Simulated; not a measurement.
Cu2Sb (Cuprostibite) under changes of volume

One of the cells (16.283 Å³/atom); the others are scaled copies at fixed shape and fractional positions:

```
Sb Cu
1.0
     4.00060    0.00000    0.00000
     0.00000    4.00060    0.00000
     0.00000    0.00000    6.10430
Sb Cu
2 4
Direct
  0.00000 0.50000 0.30000
  0.50000 0.00000 0.70000
  0.00000 0.50000 0.73000
  0.50000 0.00000 0.27000
  0.50000 0.50000 0.00000
  0.00000 0.00000 0.00000
```

```yaml
Program: an electronic-structure code
Functional: PBEsol
Potentials_or_basis: built-in PAW
Cutoff: "420 eV (not typed: the program's choice for these potentials)"
k_mesh: 7 × 7 × 5
Occupations: fermi-dirac, width 0.05 eV
Spin: no spin polarisation
```

```csv
volume (Å³/atom),energy over the lowest point (meV/atom),pressure (GPa),largest force (eV/Å)
15.306,4.96,3.8,0.142
15.632,0.00,1.1,0.158
15.957,?,?,?
16.283,4.82,-3.3,0.214
16.609,13.49,-5.2,0.237
16.934,25.70,-6.8,0.258
17.260,41.04,-8.2,0.276
```

Q: What does the run at 15.957 Å³/atom give?

A: Energy over the lowest point 0.15 meV/atom; pressure -1.2 GPa; largest force 0.187 eV/Å.

Worked out: A Birch-Murnaghan fit of order 3 (a polynomial in V^(-2/3)) to the other rows has its minimum at 15.78 Å³/atom with B0 = V·E''(V) = 115 GPa and B' = 4.9 at fixed shape and positions, which overstates the stiffness. It gives 0.15 meV/atom at 15.957 Å³/atom, against the run's 0.15, and -dE/dV = -1.2 GPa, against -1.2.

Energies are extrapolated to zero smearing.

Caveats: the PAW data sets come from PBE, with cores solved anew for the run's functional, which leaves a small shift of forces and pressure.

Run times: 7 timed runs behind this (PBEsol single point; inputs of 6 atoms) took 7.5 to 12 s of wall time each (median 8.1 s), on one thread of Intel Xeon at 2.3 GHz. Launch command: `dft run input.yaml --threads 1 --pin off --max-ram 3584MiB --backend cpu --events-out ev --progress --plain --runs-dir out`. The hosts were shared with other jobs. The program was a development build.
